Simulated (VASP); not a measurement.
NaHO, 3 atoms in the cell. Symmetry: R3m, No. 160, trigonal system. The conventional cell has a = 3.811 Å, b = 3.811 Å, c = 7.622 Å, α = 90.00°, β = 90.00°, γ = 120.00°. Na (site symmetry 3m) is surrounded by 3 H at 2.26 Å and 3 O at 2.44 Å. Around H (site symmetry 3m) lie 1 O at 0.97 Å. Around O (site symmetry 3m) lie 1 H at 0.97 Å. The cell comes from a database or a generator and needn't be the stable form of this composition.

* Program: VASP 6.6.1
* Task: single point
* Functional: LDA
* Potentials or basis: VASP PAW LDA potentials, release 64 (Na_pv, H, O)
* Cutoff: 520 eV
* k mesh: 6 × 6 × 6
* Occupations: gaussian, width 0.1 eV
* Spin: no spin polarisation
* Dipole correction: no
* Further INCAR settings: ALGO = Normal; EDIFF = 1e-07; NBANDS = 14

Potentials or basis: VASP PAW LDA potentials, release 64 (Na_pv, H, O).

Command:

```console
$ cat potpaw_LDA.64/Na_pv/POTCAR potpaw_LDA.64/H/POTCAR potpaw_LDA.64/O/POTCAR > POTCAR
$ mpirun -np 1 vasp_std > vasp.out
```

Hardware: 1 thread of Intel(R) Xeon(R) Platinum 8559C (Emerald Rapids) (shared host).

Problem. How long does it take, and how much memory?

Solution. Run time: 12 s on 1 thread of Intel(R) Xeon(R) Platinum 8559C (Emerald Rapids) (shared host), peak memory 0.13 GiB. Counts: scf iterations 13, k points 32.
